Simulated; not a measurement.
## Two inputs for GaAsO4

This input was run with an electronic-structure code:

```yaml
crystal:
  lattice:
    - [5.017, 0.0, 0.0]
    - [-2.5085, 4.3448494508, 0.0]
    - [0.0, 0.0, 11.401]
  atoms:
    - { symbol: Ga, position: [0.4526, 0.0, 0.3333333333] }
    - { symbol: Ga, position: [0.0, 0.4526, 0.6666666667] }
    - { symbol: Ga, position: [0.5474, 0.5474, 0.0] }
    - { symbol: As, position: [0.4516, 0.0, 0.8333333333] }
    - { symbol: As, position: [0.0, 0.4516, 0.1666666667] }
    - { symbol: As, position: [0.5484, 0.5484, 0.5] }
    - { symbol: O, position: [0.401, 0.315, 0.3844] }
    - { symbol: O, position: [0.685, 0.086, 0.7177333333] }
    - { symbol: O, position: [0.914, 0.599, 0.0510666667] }
    - { symbol: O, position: [0.315, 0.401, 0.6156] }
    - { symbol: O, position: [0.086, 0.685, 0.2822666667] }
    - { symbol: O, position: [0.599, 0.914, 0.9489333333] }
    - { symbol: O, position: [0.4, 0.291, 0.8724] }
    - { symbol: O, position: [0.709, 0.109, 0.2057333333] }
    - { symbol: O, position: [0.891, 0.6, 0.5390666667] }
    - { symbol: O, position: [0.291, 0.4, 0.1276] }
    - { symbol: O, position: [0.109, 0.709, 0.7942666667] }
    - { symbol: O, position: [0.6, 0.891, 0.4609333333] }
kpoints:
  mp_grid: { grid: [5, 5, 2] }
scf:
  occupations: { method: fermi_dirac, width: 0.02 }
  max_iter: 80
hamiltonian:
  xc: pbe
  pseudopotentials: { kind: paw }
output:
  forces: true
  stress: true
  populations: true
  efg:
    quadrupole_moments_barn: { Ga: 0.107, As: 0.311, O: -0.02558 }
    contact_densities: true
basis:
  ecutrho_ratio: 1
```

It converged. Of its output the block on the nuclei alone is shown, without the SCF iterations, energies, forces and stress (one atom of each set):

```
--- PAW observables at the nuclei: V_zz in 10²¹ V/m², potentials from the cell's mean, atoms counted from 1 ---
  atom   1  Ga V_zz =    +2.452124   η = 0.8743   by run symmetry: allowed   C_q = +6.3443 MHz
            electrostatic potential = -4117.143746 V   contact ρ = 187381.785497 e/Å³
  atom   4  As V_zz =    -1.107595   η = 0.2418   by run symmetry: allowed   C_q = -8.3291 MHz
            electrostatic potential = -4507.048910 V   contact ρ = 235448.978288 e/Å³
  atom   7  O  V_zz =   +11.329295   η = 0.4025   by run symmetry: allowed   C_q = -7.0074 MHz
            electrostatic potential = -620.758605 V   contact ρ = 2155.375982 e/Å³
  atom  13  O  V_zz =   +11.721228   η = 0.4270   by run symmetry: allowed   C_q = -7.2498 MHz
            electrostatic potential = -620.774455 V   contact ρ = 2155.458830 e/Å³
```

(1) Can these gradients be trusted, and how do they compare with a run on standard settings?

Results:

(1) No. Against the standard input the change is `basis.ecutrho_ratio`: not typed → 1; `scf.max_iter`: not typed → 80. A site carries the number of its first atom; V_zz in 10²¹ V/m².

```tsv
site	atom	V_zz standard	η standard	V_zz here	η here
Ga	1	2.18	0.85	2.45	0.87
As	4	0.99	0.95	-1.11	0.24
O7	7	13.63	0.46	11.33	0.40
O13	13	13.59	0.42	11.72	0.43
```

The largest change of V_zz along a kept axis is on O7, from 13.63 to 11.33. In per cent, |V_zz| changes by +13 on Ga, -17 to -14 on O (all sites that start above 0.5, bar those whose gradient vanishes or changes sign or whose main axis turns by over 40°). On As the largest principal value lies along another axis in the second run, so the two V_zz can't be compared directly. Its pressure is 22 GPa, against 9 GPa in the reference run. SCF iterations: 7 and 9. New warnings: cutoff below recommended. The changed input holds a density cutoff far too low, so its numbers aren't properties of the crystal.

On the reference run: The calculated pressure of 9 GPa (PBE) comes largely from the unrelaxed atoms: it is 2.3 GPa once they are relaxed in the same cell. The largest force is 1.1 eV/Å, so the atoms aren't at the calculated equilibrium and relaxing them would move these values.

Run times: 3 timed runs behind this (inputs of 18 atoms) took 23 to 73 s of wall time each, on one thread of Intel Xeon Platinum 8375C (Ice Lake). Launch command: `dft run input.yaml --threads 1 --pin off --max-ram 2560MiB --backend cpu --events-out ev --progress --plain --runs-dir out`. The hosts were shared, so the times are rough. The program was a development build.
